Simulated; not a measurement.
## Calculated with an electronic-structure code: MgPd, relaxation

Run with:

```bash
dft run input.yaml --threads 1 --pin off --max-ram 2560MiB --backend cpu --events-out ev --progress --plain --runs-dir out
```

input.yaml:

```yaml
crystal:
  lattice:
    - [3.130711, 0.0, 0.0]
    - [0.0, 3.130711, 0.0]
    - [0.0, 0.0, 3.130711]
  atoms:
    - { symbol: Mg, position: [0.0, 0.0, 0.0] }
    - { symbol: Pd, position: [0.5, 0.5, 0.5] }
  symmetry: { tolerance: 0.0003 }
kpoints:
  mp_grid: { grid: [6, 6, 6], shift: [0, 0, 0] }
magnetization:
  spin_polarized: false
scf:
  occupations: { method: fermi_dirac }
hamiltonian:
  pseudopotentials: { kind: paw }
  xc: pbe
  hubbard: { sites: [{ species: Pd, l: d, u_eff: 1.0 }], double_counting: fll }
basis:
  ecutwfc: "600 eV"
output:
  forces: true
  stress: true
  eigenvalues: true
relax:
  max_steps: 40
  cell: {}
```

Origin of the cell: a database entry, scaled a little.

The smearing width isn't typed, so it takes its default of 0.1 eV.

Output (shortened):

```
Mg: projections on atomic orbitals take those of the free atom [He] 2s2 2p6 3s2, of charge +0.00 (hamiltonian.pseudopotentials.projection_atoms); the dataset's partial waves leave at most 2.0 […]
Pd: projections on atomic orbitals take those of the free atom [Ar 3d10] 4s2 4p6 4d10, of charge +0.00 (hamiltonian.pseudopotentials.projection_atoms); the dataset's partial waves leave at mo […]
Pseudopotentials: kind: paw
Pseudopotential: Mg, paw, valence charge 10, recommended cutoff 420 eV (normal), Mg.paw
Pseudopotential: Pd, paw, valence charge 18, recommended cutoff 420 eV (normal), Pd.paw
Functional definition: PBE
  exchange = pbe_x(kappa = kappa, mu = beta*pi^2/3)
  correlation = pbe_c(beta = beta)
Crystal: 2 atoms, lattice volume = 30.685 Å³
Basis set: ecut = 600 eV, 1021 PW (Γ), exchange–correlation on 54×54×54 points (8 copies of the dense FFT grid, shifted against one another)
Bands: 18, of which v1, the nominal top of the filled ones, is band 14 counted from 1 (13 counted from 0)
Symmetry: 48 space group operations
[… 6 lines left out …]
Initial density: superposition of atomic densities (chi_scale 0.1, normalization cell, long waves kept (reshape's long-wave potential 0.00 eV rms))
Functional: x = pbe(κ = 0.804, μ = 0.219515), c = pbe(β = 0.066725)
SCF iter   1: F=—  HF=-8902.660287 eV  Δρ=2.43e-1  dr2=2.46e1
SCF iter   2: F=—  HF=-8904.331864 eV  Δρ=2.60e-1  dr2=2.26e1
SCF iter   3: F=—  HF=-8898.024012 eV  Δρ=4.33e-2  dr2=5.63e-1  defer=2
SCF iter   4: F=—  HF=-8897.932311 eV  Δρ=1.42e-2  dr2=6.71e-2  defer=1
SCF iter   5: F=—  HF=-8897.923827 eV  Δρ=2.58e-3  dr2=1.61e-3  defer=1
SCF iter   6: F=—  HF=-8897.923924 eV  Δρ=1.45e-3  dr2=7.58e-4  defer=1
SCF iter   7: F=—  HF=-8897.923802 eV  Δρ=2.85e-4  dr2=3.30e-5  defer=1
SCF iter   8: F=—  HF=-8897.923794 eV  Δρ=1.14e-4  dr2=5.54e-6  defer=1
SCF iter   9: F=—  HF=-8897.923793 eV  Δρ=1.79e-5  dr2=1.36e-7  defer=1
SCF iter  10: F=-8897.923793 eV  HF=-8897.923793 eV  Δρ=1.80e-6  dr2=1.30e-9
relax step   1: F+E_penalty+E_count = -8897.923793 eV  Δ(F+E_penalty+E_count) = +0.000e0 eV  max|allowed force component| = 0.0 eV/Å  Δτ_max = 0.0000 Å  P = +6.082 GPa  Ω = 30.685 Å³  (10 SCF […]
relax step   2: F+E_penalty+E_count = -8897.956261 eV  Δ(F+E_penalty+E_count) = -3.247e-2 eV  max|allowed force component| = 0.0 eV/Å  Δτ_max = 0.0000 Å  P = -0.618 GPa  Ω = 32.740 Å³  energy […]
relax step   3: F+E_penalty+E_count = -8897.956694 eV  Δ(F+E_penalty+E_count) = -4.334e-4 eV  max|allowed force component| = 0.0 eV/Å  Δτ_max = 0.0000 Å  P = -0.062 GPa  Ω = 32.539 Å³  energy […]
relax step   4: F+E_penalty+E_count = -8897.956699 eV  Δ(F+E_penalty+E_count) = -4.828e-6 eV  max|allowed force component| = 0.0 eV/Å  Δτ_max = 0.0000 Å  P = +0.001 GPa  Ω = 32.517 Å³  energy […]
relax step   5: F+E_penalty+E_count = -8897.956733 eV  Δ(F+E_penalty+E_count) = -3.396e-5 eV  max|allowed force component| = 0.0 eV/Å  Δτ_max = 0.0000 Å  P = -0.001 GPa  Ω = 32.517 Å³  stress off target by 7.58e-4 GPa […]
SCF 5 converged in 5 iterations: F = -8897.956733 eV  dr2 = 2.95e-12
basis re-selected at this cell: Δ(F+E_penalty+E_count) = -3.396e-5 eV, ΔP = -0.002 GPa vs the last step (what re-selecting the basis moved, of the pressure what is left beyond the Pulay corre […]
SCF converged after 5 iterations
Free energy (F): -8897.956733 eV
Harris-Foulkes:  -8897.956733 eV  (|F-HF|=3.64e-12)
Internal energy: -8897.912514 eV  (E = F + TS)
E sigma→0 (E₀):  -8897.934623 eV
Entropy (-TS):   -0.044219 eV (-22.109 meV/atom)
Fermi energy:    13.045160 eV
--- Per-component energies (eV) ---
  E_band       = -540.645047
  E_kinetic    = 592.859694
  E_local      = -3560.399702  (includes V_loc(G=0)·N_el)
  E_nonlocal   = 312.211637
  E_hartree    = 1363.959977
  E_xc         = -198.731008
  E_vxc        = -250.391178  (∫ρ·V_xc dr)
  E_hubbard    = 0.121347  (on-site DFT+U / exact-exchange correction)
  E_vhub       = -4.632678  (the Hubbard potential's part of the band-sum identity)
  E_paw        = -4043.054713  (= ΣΔE_a)
  E_vpaw       = -358.212899  (= ΣTr[D̂ρ^β])
  E_aug_tail   = 0.000034  (compensation charges beyond the density's cutoff)
  E_ewald      = -3364.879781
  E_smearing   = -0.044219  (= −TS)
  Σ components = -8897.956733   (vs F -8897.956733, Δ=0.00e0)
--- Forces (eV/Å), atoms counted from 1 ---
  atom   1  Mg     0.000000    -0.000000     0.000000
  atom   2  Pd    -0.000000    -0.000000    -0.000000
  max |Σ_I F_I| component: 0.0 eV/Å
--- Stress (GPa, compression-positive) ---
       -0.000758       0.000000      -0.000000
        0.000000      -0.000758      -0.000000
       -0.000000      -0.000000      -0.000758
  P = ⅓ Tr σ = -0.0008 GPa (-0.008 kbar)
Occupation matrices written to <dir>
--- Relaxed structure (4 steps of the walk, 4 accepted, 1 SCFs on fresh bases) ---
  F+E_penalty+E_count = -8897.956733 eV   max|allowed force component| = 0.0 eV/Å   (the final SCF, on the basis selected at the relaxed cell)
  cell:  # Å, volume = 32.5170 Å³
    - [3.191810, 0.0, 0.0]
    - [0.0, 3.191810, 0.0]
    - [0.0, 0.0, 3.191810]
  atoms:
    - { symbol: Mg, position: [0.0, 0.0, 0.0] }
    - { symbol: Pd, position: [0.5, 0.5, 0.5] }
```

Caveats: the k mesh is coarse if the cell is a metal; the relaxation held the start's symmetry, so the end may be a saddle point.

It ran for 6.8 s on 1 thread of Arm Neoverse V2 (shared host), peak memory 0.3 GiB, from the program's own first density.
